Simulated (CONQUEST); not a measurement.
# LiHg under changes of volume

One of the cells (17.757 Å³/atom); the others are scaled copies at fixed shape and fractional positions:

```
Hg Li
1.0
     3.28700    0.00000    0.00000
     0.00000    3.28700    0.00000
     0.00000    0.00000    3.28700
Hg Li
1 1
Direct
  0.50000 0.50000 0.50000
  0.00000 0.00000 0.00000
```

* Program: CONQUEST 1.3
* Functional: PBEsol
* Potentials or basis: PseudoDojo NC PBEsol, DZP, grid of 32 × 32 × 32 points
* k mesh: 8 × 8 × 8
* Occupations: fermi-dirac, width 0.05 eV
* Spin: no spin polarisation

```csv
volume (Å³/atom),energy over the lowest point (meV/atom),pressure (GPa)
16.692,16.62,3.0
17.047,10.97,2.1
17.402,5.68,2.5
17.757,?,?
18.112,0.00,0.1
18.467,0.87,-0.8
18.822,3.08,-0.9
```

Question: What does the run at 17.757 Å³/atom give?

Answer: Energy over the lowest point 1.54 meV/atom; pressure 1.3 GPa.

Worked out: A Birch-Murnaghan fit of order 3 (a polynomial in V^(-2/3)) to the other rows has its minimum at 18.25 Å³/atom with B0 = V·E''(V) = 52 GPa (rough, since the energies scatter). It gives 2.10 meV/atom at 17.757 Å³/atom, against the run's 1.54, and -dE/dV = 1.3 GPa, against 1.3.

Energies are extrapolated to zero smearing.

Caveats: the basis of atomic orbitals isn't converged, which shifts pressures, moduli and gaps.

Timing: 7 timed runs behind this (PBEsol equation of state) needed 49 to 58 s of wall time each (median 54 s), on one thread of Intel Xeon Platinum 8488C (Sapphire Rapids). Launch command: `OMP_NUM_THREADS=1 Conquest`. The hosts were shared with other jobs, which can slow a run.
